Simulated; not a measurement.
The following input was run with an electronic-structure code.

```yaml
crystal:
  lattice:
    - [3.2371209533, 0.0, 0.0]
    - [-1.6185604767, 2.8034289807, 0.0]
    - [0.0, 0.0, 5.42359518]
  atoms:
    - { symbol: Li, position: [0.66666667, 0.33333333, 0.38278857] }
    - { symbol: Li, position: [0.33333333, 0.66666667, 0.61721143] }
    - { symbol: Hf, position: [0.0, 0.0, 0.0] }
    - { symbol: "N", position: [0.66666667, 0.33333333, 0.77938486] }
    - { symbol: "N", position: [0.33333333, 0.66666667, 0.22061514] }
basis:
  ecutwfc: 420
kpoints:
  mp_grid: { grid: [9, 9, 6] }
hamiltonian:
  xc: pbe
scf:
  occupations: { method: gaussian, width: 0.02 }
output:
  forces: true
  stress: true
  eigenvalues: true
relax:
  adjacent_minimum: "off"
  f_tol: 0.005
  max_steps: 80
  cell: { stress_tol: 0.05 }
```

It can be run as
```bash
dft run input.yaml --threads 1 --pin off --backend cpu --events-out ev --progress --plain --runs-dir out  # memory cap (--max-ram) not shown
```

Method: DFT PBE, scalar-relativistic, plane waves, PAW.

From the run's log, abridged (iterations and final results):

```
SCF iter   1: F=—  HF=-16904.579380 eV  |F-HF|=—  |Δ(HF+E_count)|=         —  Δρ=1.71e-3  dr2=8.21e-4  ethr=1.77e-3  ⟨swp⟩=5.5  Hψ=6127  notcnv=0
SCF iter   2: F=—  HF=-16904.579737 eV  |F-HF|=—  |Δ(HF+E_count)|=   3.57e-4  Δρ=9.36e-4  dr2=2.51e-4  ethr=1.95e-6  ⟨swp⟩=2.0  Hψ=3226  notcnv=0  defer=14
SCF iter   3: F=—  HF=-16904.579871 eV  |F-HF|=—  |Δ(HF+E_count)|=   1.34e-4  Δρ=2.72e-4  dr2=4.11e-5  ethr=5.97e-7  ⟨swp⟩=2.0  Hψ=2348  notcnv=0  defer=14
SCF iter   4: F=—  HF=-16904.579893 eV  |F-HF|=—  |Δ(HF+E_count)|=   2.20e-5  Δρ=1.13e-4  dr2=6.68e-6  ethr=9.80e-8  ⟨swp⟩=2.0  Hψ=2852  notcnv=0  defer=14
SCF iter   5: F=—  HF=-16904.579893 eV  |F-HF|=—  |Δ(HF+E_count)|=   3.37e-7  Δρ=4.44e-5  dr2=1.14e-6  ethr=1.59e-8  ⟨swp⟩=2.0  Hψ=2231  notcnv=0  defer=14
SCF iter   6: F=-16904.579894 eV  HF=-16904.579894 eV  |F-HF|=3.04e-8  |Δ(HF+E_count)|=   6.51e-7  Δρ=1.32e-5  dr2=9.56e-8  ethr=2.38e-10  ⟨swp⟩=6.4  Hψ=8097  notcnv=0
SCF 1 converged in 6 iterations: F = -16904.579894 eV  dr2 = 9.56e-8
relax step   1: F+E_penalty+E_count = -16904.57989363 eV  Δ(F+E_penalty+E_count) = +0.000e0 eV  max|allowed force component| = 3.012e-1 eV/Å  Δτ_max = 0.0000 Å  P = +3.983 GPa  Ω = 49.219 Å³  (6 SCF iters, dr2 threshold 1.00e-7 eV, accepted)
Crystal: 5 atoms, lattice volume = 50.198 Å³
Basis set: ecut = 420 eV, 1003 PW (Γ), exchange–correlation on 48×48×80 points (8 copies of the dense FFT grid, shifted against one another)
Initial density: handed on by an earlier stage of this run
Initial wavefunctions: those handed on with the density
SCF iter   1: F=—  HF=-16904.591405 eV  |F-HF|=—  |Δ(HF+E_count)|=         —  Δρ=3.00e-3  dr2=5.92e-3  ethr=1.41e-5  ⟨swp⟩=1.2  Hψ=8446  notcnv=0
SCF iter   2: F=—  HF=-16904.590021 eV  |F-HF|=—  |Δ(HF+E_count)|=   1.38e-3  Δρ=9.24e-4  dr2=8.54e-4  ethr=1.41e-5  ⟨swp⟩=2.0  Hψ=2662  notcnv=0
SCF iter   3: F=—  HF=-16904.589836 eV  |F-HF|=—  |Δ(HF+E_count)|=   1.84e-4  Δρ=4.31e-4  dr2=1.26e-4  ethr=2.03e-6  ⟨swp⟩=2.0  Hψ=1940  notcnv=0
SCF iter   4: F=—  HF=-16904.589872 eV  |F-HF|=—  |Δ(HF+E_count)|=   3.53e-5  Δρ=1.27e-4  dr2=6.77e-6  ethr=2.99e-7  ⟨swp⟩=2.3  Hψ=2422  notcnv=0
SCF iter   5: F=—  HF=-16904.589875 eV  |F-HF|=—  |Δ(HF+E_count)|=   3.02e-6  Δρ=7.50e-5  dr2=2.64e-6  ethr=1.61e-8  ⟨swp⟩=2.0  Hψ=2878  notcnv=0
SCF iter   6: F=-16904.589874 eV  HF=-16904.589874 eV  |F-HF|=3.42e-8  |Δ(HF+E_count)|=   9.06e-7  Δρ=1.56e-5  dr2=9.60e-8  ethr=1.19e-9  ⟨swp⟩=3.7  Hψ=7132  notcnv=0
SCF 2 converged in 6 iterations: F = -16904.589874 eV  dr2 = 9.60e-8
relax step   2: F+E_penalty+E_count = -16904.58987385 eV  Δ(F+E_penalty+E_count) = -9.980e-3 eV  max|allowed force component| = 1.629e-1 eV/Å  Δτ_max = 0.0155 Å  P = -0.346 GPa  Ω = 50.198 Å³  energy of the carried Pulay correction = -2.639e-3 eV  (6 SCF iters, dr2 threshold 5.00e-7 eV, accepted)
Crystal: 5 atoms, lattice volume = 50.248 Å³
SCF iter   1: F=—  HF=-16904.590849 eV  |F-HF|=—  |Δ(HF+E_count)|=         —  Δρ=5.84e-4  dr2=2.35e-4  ethr=5.92e-7  ⟨swp⟩=2.1  Hψ=8363  notcnv=0
SCF iter   2: F=—  HF=-16904.590881 eV  |F-HF|=—  |Δ(HF+E_count)|=   3.21e-5  Δρ=3.11e-4  dr2=5.44e-5  ethr=5.59e-7  ⟨swp⟩=2.0  Hψ=1817  notcnv=0
SCF iter   3: F=—  HF=-16904.590880 eV  |F-HF|=—  |Δ(HF+E_count)|=   1.15e-6  Δρ=7.21e-5  dr2=2.01e-6  ethr=1.29e-7  ⟨swp⟩=2.0  Hψ=1983  notcnv=0
SCF iter   4: F=-16904.590880 eV  HF=-16904.590880 eV  |F-HF|=8.28e-8  |Δ(HF+E_count)|=   4.69e-7  Δρ=3.20e-5  dr2=4.25e-7  ethr=1.19e-9  ⟨swp⟩=6.3  Hψ=7628  notcnv=0
SCF 3 converged in 4 iterations: F = -16904.590880 eV  dr2 = 4.25e-7
relax step   3: F+E_penalty+E_count = -16904.59087969 eV  Δ(F+E_penalty+E_count) = -1.006e-3 eV  max|allowed force component| = 1.169e-2 eV/Å  Δτ_max = 0.0090 Å  P = -0.137 GPa  Ω = 50.248 Å³  energy of the carried Pulay correction = -2.772e-3 eV  (4 SCF iters, dr2 threshold 5.00e-7 eV, accepted)
Crystal: 5 atoms, lattice volume = 50.366 Å³
SCF iter   1: F=—  HF=-16904.590837 eV  |F-HF|=—  |Δ(HF+E_count)|=         —  Δρ=4.22e-4  dr2=1.42e-4  ethr=3.36e-7  ⟨swp⟩=2.0  Hψ=8431  notcnv=0
SCF iter   2: F=—  HF=-16904.590869 eV  |F-HF|=—  |Δ(HF+E_count)|=   3.22e-5  Δρ=2.12e-4  dr2=2.54e-5  ethr=3.36e-7  ⟨swp⟩=2.0  Hψ=1930  notcnv=0
SCF iter   3: F=—  HF=-16904.590868 eV  |F-HF|=—  |Δ(HF+E_count)|=   9.56e-7  Δρ=9.68e-5  dr2=5.40e-6  ethr=6.05e-8  ⟨swp⟩=2.0  Hψ=2421  notcnv=0
SCF iter   4: F=—  HF=-16904.590868 eV  |F-HF|=—  |Δ(HF+E_count)|=   9.51e-8  Δρ=3.15e-5  dr2=6.66e-7  ethr=1.29e-8  ⟨swp⟩=2.0  Hψ=2421  notcnv=0
SCF iter   5: F=-16904.590868 eV  HF=-16904.590868 eV  |F-HF|=2.98e-8  |Δ(HF+E_count)|=   1.68e-7  Δρ=1.44e-5  dr2=1.24e-7  ethr=1.19e-9  ⟨swp⟩=5.0  Hψ=6651  notcnv=0
SCF 4 converged in 5 iterations: F = -16904.590868 eV  dr2 = 1.24e-7
relax step   4: F+E_penalty+E_count = -16904.59086788 eV  Δ(F+E_penalty+E_count) = +1.181e-5 eV  max|allowed force component| = 4.959e-2 eV/Å  Δτ_max = 0.0040 Å  P = -0.245 GPa  Ω = 50.366 Å³  energy of the carried Pulay correction = -3.088e-3 eV  (5 SCF iters, dr2 threshold 5.00e-7 eV, accepted)
Crystal: 5 atoms, lattice volume = 50.246 Å³
SCF iter   1: F=—  HF=-16904.591432 eV  |F-HF|=—  |Δ(HF+E_count)|=         —  Δρ=2.31e-4  dr2=2.29e-5  ethr=6.35e-8  ⟨swp⟩=2.0  Hψ=8225  notcnv=0
SCF iter   2: F=—  HF=-16904.591490 eV  |F-HF|=—  |Δ(HF+E_count)|=   5.82e-5  Δρ=1.00e-4  dr2=3.34e-6  ethr=5.46e-8  ⟨swp⟩=2.0  Hψ=2488  notcnv=0
SCF iter   3: F=—  HF=-16904.591490 eV  |F-HF|=—  |Δ(HF+E_count)|=   1.44e-8  Δρ=5.08e-5  dr2=1.07e-6  ethr=7.96e-9  ⟨swp⟩=2.3  Hψ=2220  notcnv=0
SCF iter   4: F=-16904.591491 eV  HF=-16904.591491 eV  |F-HF|=1.00e-7  |Δ(HF+E_count)|=   2.49e-7  Δρ=9.30e-6  dr2=5.62e-8  ethr=5.40e-10  ⟨swp⟩=3.0  Hψ=6788  notcnv=0
SCF 5 converged in 4 iterations: F = -16904.591491 eV  dr2 = 5.62e-8
relax step   5: F+E_penalty+E_count = -16904.59149057 eV  Δ(F+E_penalty+E_count) = -6.227e-4 eV  max|allowed force component| = 9.541e-3 eV/Å  Δτ_max = 0.0034 Å  P =  0.000 GPa  Ω = 50.246 Å³  energy of the carried Pulay correction = -2.767e-3 eV  (4 SCF iters, dr2 threshold 2.27e-7 eV, accepted)
SCF iter   1: F=—  HF=-16904.591439 eV  |F-HF|=—  |Δ(HF+E_count)|=         —  Δρ=5.12e-5  dr2=4.84e-6  ethr=1.10e-8  ⟨swp⟩=2.3  Hψ=7418  notcnv=0
SCF iter   2: F=—  HF=-16904.591502 eV  |F-HF|=—  |Δ(HF+E_count)|=   6.31e-5  Δρ=2.73e-5  dr2=1.00e-6  ethr=1.10e-8  ⟨swp⟩=2.0  Hψ=2833  notcnv=0
SCF iter   3: F=—  HF=-16904.591502 eV  |F-HF|=—  |Δ(HF+E_count)|=   2.21e-7  Δρ=1.37e-5  dr2=1.68e-7  ethr=2.38e-9  ⟨swp⟩=2.0  Hψ=2418  notcnv=0
SCF iter   4: F=—  HF=-16904.591501 eV  |F-HF|=—  |Δ(HF+E_count)|=   6.65e-8  Δρ=5.16e-6  dr2=1.89e-8  ethr=4.01e-10  ⟨swp⟩=2.0  Hψ=2423  notcnv=0
SCF iter   5: F=-16904.591501 eV  HF=-16904.591501 eV  |F-HF|=4.51e-10  |Δ(HF+E_count)|=  1.82e-11  Δρ=1.92e-6  dr2=2.09e-9  ethr=1.35e-11  ⟨swp⟩=4.0  Hψ=5646  notcnv=0
SCF 6 converged in 5 iterations: F = -16904.591501 eV  dr2 = 2.09e-9
relax step   6: F+E_penalty+E_count = -16904.59150149 eV  Δ(F+E_penalty+E_count) = -1.093e-5 eV  max|allowed force component| = 4.990e-3 eV/Å  Δτ_max = 0.0007 Å  P = +0.011 GPa  Ω = 50.246 Å³  energy of the carried Pulay correction = -2.768e-3 eV  (5 SCF iters, dr2 threshold 5.69e-9 eV, accepted)
Initial wavefunctions: pseudopotential atomic-orbital guess (no wavefunctions were taken with the density)
SCF iter   1: F=—  HF=-16904.594399 eV  |F-HF|=—  |Δ(HF+E_count)|=         —  Δρ=1.26e-4  dr2=1.11e-6  ethr=3.74e-8  ⟨swp⟩=3.1  Hψ=10846  notcnv=0
SCF iter   2: F=—  HF=-16904.594475 eV  |F-HF|=—  |Δ(HF+E_count)|=   7.56e-5  Δρ=6.46e-5  dr2=4.18e-7  ethr=2.65e-9  ⟨swp⟩=2.0  Hψ=2917  notcnv=0
SCF iter   3: F=—  HF=-16904.594478 eV  |F-HF|=—  |Δ(HF+E_count)|=   3.10e-6  Δρ=3.24e-5  dr2=5.70e-8  ethr=9.95e-10  ⟨swp⟩=2.0  Hψ=2398  notcnv=0
SCF iter   4: F=—  HF=-16904.594479 eV  |F-HF|=—  |Δ(HF+E_count)|=   1.02e-6  Δρ=2.28e-6  dr2=1.73e-9  ethr=1.36e-10  ⟨swp⟩=2.0  Hψ=2570  notcnv=0
SCF iter   5: F=—  HF=-16904.594479 eV  |F-HF|=—  |Δ(HF+E_count)|=  4.00e-11  Δρ=1.30e-6  dr2=3.14e-10  ethr=4.13e-12  ⟨swp⟩=2.1  Hψ=2920  notcnv=0
SCF iter   6: F=-16904.594479 eV  HF=-16904.594479 eV  |F-HF|=1.46e-11  |Δ(HF+E_count)|=  5.31e-10  Δρ=2.13e-7  dr2=1.16e-11  ethr=1.00e-12  ⟨swp⟩=3.2  Hψ=7269  notcnv=0
SCF 7 converged in 6 iterations: F = -16904.594479 eV  dr2 = 1.16e-11
Crystal: 5 atoms, lattice volume = 50.286 Å³
SCF iter   1: F=—  HF=-16904.594333 eV  |F-HF|=—  |Δ(HF+E_count)|=         —  Δρ=1.23e-4  dr2=1.63e-5  ethr=3.92e-8  ⟨swp⟩=2.0  Hψ=7927  notcnv=0
SCF iter   2: F=—  HF=-16904.594395 eV  |F-HF|=—  |Δ(HF+E_count)|=   6.16e-5  Δρ=5.27e-5  dr2=2.50e-6  ethr=3.88e-8  ⟨swp⟩=2.0  Hψ=1991  notcnv=0
SCF iter   3: F=—  HF=-16904.594394 eV  |F-HF|=—  |Δ(HF+E_count)|=   5.52e-7  Δρ=2.54e-5  dr2=5.66e-7  ethr=5.96e-9  ⟨swp⟩=2.3  Hψ=2443  notcnv=0
SCF iter   4: F=—  HF=-16904.594394 eV  |F-HF|=—  |Δ(HF+E_count)|=   1.16e-7  Δρ=8.01e-6  dr2=4.41e-8  ethr=1.35e-9  ⟨swp⟩=2.0  Hψ=2419  notcnv=0
SCF iter   5: F=-16904.594394 eV  HF=-16904.594394 eV  |F-HF|=1.42e-10  |Δ(HF+E_count)|=   9.30e-9  Δρ=4.34e-6  dr2=1.08e-8  ethr=5.15e-11  ⟨swp⟩=4.7  Hψ=5903  notcnv=0
SCF 8 converged in 5 iterations: F = -16904.594394 eV  dr2 = 1.08e-8
relax step   8: F+E_penalty+E_count = -16904.59439436 eV  Δ(F+E_penalty+E_count) = +8.487e-5 eV  max|allowed force component| = 4.771e-4 eV/Å  Δτ_max = 0.0011 Å  P = +0.004 GPa  Ω = 50.286 Å³  energy of the carried Pulay correction = -1.035e-4 eV  (5 SCF iters, dr2 threshold 2.16e-8 eV, accepted)
SCF iter   1: F=—  HF=-16904.594450 eV  |F-HF|=—  |Δ(HF+E_count)|=         —  Δρ=8.18e-6  dr2=1.59e-8  ethr=2.92e-8  ⟨swp⟩=3.2  Hψ=10905  notcnv=0
SCF iter   2: F=—  HF=-16904.594513 eV  |F-HF|=—  |Δ(HF+E_count)|=   6.36e-5  Δρ=4.10e-6  dr2=5.72e-9  ethr=3.80e-11  ⟨swp⟩=3.0  Hψ=3376  notcnv=0
SCF iter   3: F=—  HF=-16904.594513 eV  |F-HF|=—  |Δ(HF+E_count)|=   3.81e-9  Δρ=1.78e-6  dr2=1.39e-9  ethr=1.36e-11  ⟨swp⟩=2.3  Hψ=2213  notcnv=0
SCF iter   4: F=—  HF=-16904.594513 eV  |F-HF|=—  |Δ(HF+E_count)|=  7.42e-10  Δρ=5.98e-7  dr2=1.04e-10  ethr=3.31e-12  ⟨swp⟩=2.0  Hψ=2834  notcnv=0
SCF iter   5: F=—  HF=-16904.594513 eV  |F-HF|=—  |Δ(HF+E_count)|=  5.09e-11  Δρ=4.19e-7  dr2=4.79e-11  ethr=1.00e-12  ⟨swp⟩=5.0  Hψ=6254  notcnv=0
SCF iter   6: F=-16904.594513 eV  HF=-16904.594513 eV  |F-HF|=1.09e-11  |Δ(HF+E_count)|=  3.64e-11  Δρ=2.20e-7  dr2=9.67e-12  ethr=1.00e-12  ⟨swp⟩=4.5  Hψ=5764  notcnv=0
SCF 9 converged in 6 iterations: F = -16904.594513 eV  dr2 = 9.67e-12
SCF converged after 6 iterations
Free energy (F): -16904.594513 eV
Harris-Foulkes:  -16904.594513 eV  (|F-HF|=1.09e-11)
Internal energy: -16904.594513 eV  (E = F + TS)
E sigma→0 (E₀):  -16904.594513 eV
Fermi energy:    13.010697 eV
--- Per-component energies (eV) ---
  E_band       = -203.662834
  E_kinetic    = 729.334900
  E_local      = -7459.408330  (includes V_loc(G=0)·N_el)
  E_nonlocal   = -1218.778918
  E_hartree    = 3417.483464
  E_xc         = -444.162428
  E_vxc        = -449.954509  (∫ρ·V_xc dr)
  E_paw        = -7223.806186  (= ΣΔE_a)
  E_vpaw       = 1360.176837  (= ΣTr[D̂ρ^β])
  E_aug_tail   = 0.000231  (compensation charges beyond the density's cutoff)
  E_ewald      = -4705.257246
  E_smearing   =  0.000000  (= −TS)
--- Forces (eV/Å), atoms counted from 1 ---
  atom   1  Li     0.00000000     0.00000000    -0.00047785
  atom   2  Li     0.00000000     0.00000000     0.00047785
  atom   3  Hf     0.00000000     0.00000000     0.00000000
  atom   4  N      0.00000000     0.00000000     0.00034942
  atom   5  N      0.00000000     0.00000000    -0.00034942
--- Stress (GPa, compression-positive) ---
        0.003221       0.000000       0.000000
        0.000000       0.003221       0.000000
        0.000000       0.000000       0.008823
  P = ⅓ Tr σ = 0.0051 GPa (0.051 kbar)
--- Band table (eV; the first three rows and the last of 62) ---
  k-point 0: bands = ["-48.9363", "-32.3718", "-32.1956", "-17.7835", "-17.3999", "-17.3999", "-1.9228", "-0.2883", "1.1497", "1.1700", "1.1700", "1.1963", "1.1963", "1.2404", "1.3703", "7.2011", "9.2962", "9.2962", "11.7073", "12.0807", "12.0807", "15.5263", "15.5263", "15.9191", "16.5408", "19.3703"]
  k-point 1: bands = ["-48.9363", "-32.3719", "-32.1954", "-17.7834", "-17.3999", "-17.3999", "-1.9081", "-0.3164", "1.1497", "1.1699", "1.1699", "1.1963", "1.1963", "1.2404", "1.3606", "7.3879", "9.3134", "9.3134", "11.3273", "12.0332", "12.0332", "15.5051", "15.5051", "16.0355", "16.8669", "19.5252"]
  k-point 2: bands = ["-48.9363", "-32.3722", "-32.1951", "-17.7833", "-17.3999", "-17.3999", "-1.8774", "-0.3738", "1.1496", "1.1698", "1.1698", "1.1964", "1.1964", "1.2404", "1.3423", "7.8593", "9.3493", "9.3493", "10.5402", "11.9387", "11.9387", "15.4630", "15.4630", "16.2311", "17.6710", "19.2195"]
  k-point 61: bands = ["-48.9013", "-32.2742", "-32.2742", "-17.8106", "-17.8106", "-17.6437", "-0.4846", "-0.4846", "1.1737", "1.1743", "1.1743", "1.1786", "1.2170", "1.2751", "1.2751", "8.6606", "8.6606", "8.6756", "9.6632", "10.0656", "10.0656", "16.2211", "16.5945", "16.5945", "17.9913", "20.8971"]
--- Relaxed structure (7 steps of the walk, 7 accepted, 2 SCFs on fresh bases) ---
  F+E_penalty+E_count = -16904.59451329 eV   max|allowed force component| = 4.779e-4 eV/Å   (the final SCF, on the basis selected at the relaxed cell)
  cell:  # Å, volume = 50.2860 Å³
    - [3.25853383, 0.0, 0.0]
    - [-1.62926691, 2.82197308, 0.0]
    - [0.0, 0.0, 5.46854429]
  atoms:
    - { symbol: Li, position: [0.66666666, 0.33333333, 0.38179768] }
    - { symbol: Li, position: [0.33333333, 0.66666666, 0.61820231] }
    - { symbol: Hf, position: [0.0, 0.0, 0.0] }
    - { symbol: N, position: [0.66666666, 0.33333333, 0.77837718] }
    - { symbol: N, position: [0.33333333, 0.66666666, 0.22162281] }
```

The relaxation met its thresholds.

Spin–orbit coupling is left out, which can shift energies with elements as heavy as these.